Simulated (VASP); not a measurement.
NbRu: electric field gradients with PBE

The system is NbRu.

```
Nb Ru
1.0
     3.18400    0.00000    0.00000
     0.00000    3.18400    0.00000
     0.00000    0.00000    3.18400
Nb Ru
1 1
Direct
  0.00000 0.00000 0.00000
  0.50000 0.50000 0.50000
```

```yaml
Program: VASP 6.6.1
Task: electric field gradients
Functional: PBE
Potentials_or_basis: VASP PAW PBE potentials, release 64 (Nb_sv, Ru_pv)
Cutoff: 520 eV
k_mesh: 10 × 10 × 10
Occupations: fermi-dirac, width 0.05 eV
Spin: non-collinear spin, zero start, spin-orbit coupling
Starting_moments: "[[0.0, 0.0, 0.0], [0.0, 0.0, 0.0]] μB"
Dipole_correction: no
Further_INCAR_settings: ALGO = Fast; EDIFF = 1e-08; NBANDS = 39
```

- Pressure: -1.6 GPa
- Net moment: 0.00 μB per cell
- Valence electrons inside the program's atomic spheres: Nb 10.58; Ru 12.67

Moments on the atoms (μB; x, y, z):
```
Nb  0.00 0.00 0.00
Ru  0.00 0.00 0.00
```

Electric field gradients, principal values (V/Å²):
| atom | Vxx | Vyy | Vzz |
| --- | --- | --- | --- |
| 1 Nb | 0.000 | 0.000 | 0.000 |
| 2 Ru | 0.000 | 0.000 | 0.000 |

It took 4.4 min on 1 thread of Intel(R) Xeon(R) 6975P-C (Granite Rapids), on a shared host, peak memory 0.27 GiB.
